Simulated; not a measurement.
Zr2Ni (I4/mcm)

Computed with DFT PBE, scalar-relativistic, plane waves, PAW.

Cutoff 420 eV; k points 10×10×10 on the computed 6-atom cell (Γ-centred); Gaussian smearing, width 0.10 eV; no spin polarisation.

The structure is relaxed at this level of theory with its symmetry kept. Whether it is the stable form of this composition wasn't checked.

```cif
data_structure
_symmetry_space_group_name_H-M 'I4/mcm'
_symmetry_Int_Tables_number 140
_cell_length_a 6.5003
_cell_length_b 6.5003
_cell_length_c 5.2400
_cell_angle_alpha 90.000
_cell_angle_beta 90.000
_cell_angle_gamma 90.000
_cell_volume 221.41
loop_
_atom_site_label
_atom_site_type_symbol
_atom_site_symmetry_multiplicity
_atom_site_Wyckoff_symbol
_atom_site_fract_x
_atom_site_fract_y
_atom_site_fract_z
_atom_site_occupancy
Zr1 Zr 8 h 0.16331 0.66331 0.00000 1
Ni1 Ni 4 a 0.00000 0.00000 0.25000 1
```

```json
{
  "Space group": "I4/mcm (No. 140)",
  "Volume per atom": "18.45 Å³",
  "Formation energy from the elements' standard states (uncorrected)": "-0.337 eV/atom",
  "Kohn–Sham band gap": "none (metal)",
  "Density of states at the Fermi level": "7.76 states/eV per cell",
  "Löwdin character within 0.5 eV of the Fermi level": "Zr 4d 72 %, Ni 3d 13 %, unprojected 7 %",
  "Bulk modulus": "119 GPa",
  "Its pressure derivative": "3.9",
  "Bader charges (e)": "Zr (4 in the cell) 0.66, Ni (2 in the cell) -1.31"
}
```

Spin polarisation was left out, and a magnetic state may lie lower.

A ferromagnetic start lost its moments in a first run, so spin was left out; other magnetic orders weren't tried.

Time and hardware: 11 of the runs behind this needed 11 s to 2.1 min of wall time each (median 1.8 min), on one thread (processor not recorded). Of these: PBE single point, 1.8 min; PBE fixed-volume relaxation (7 runs), 72 s to 2.1 min each; PBE cell relaxation, 1.9 min. The times give a sense of scale, and aren't a controlled comparison. The program was a development build.
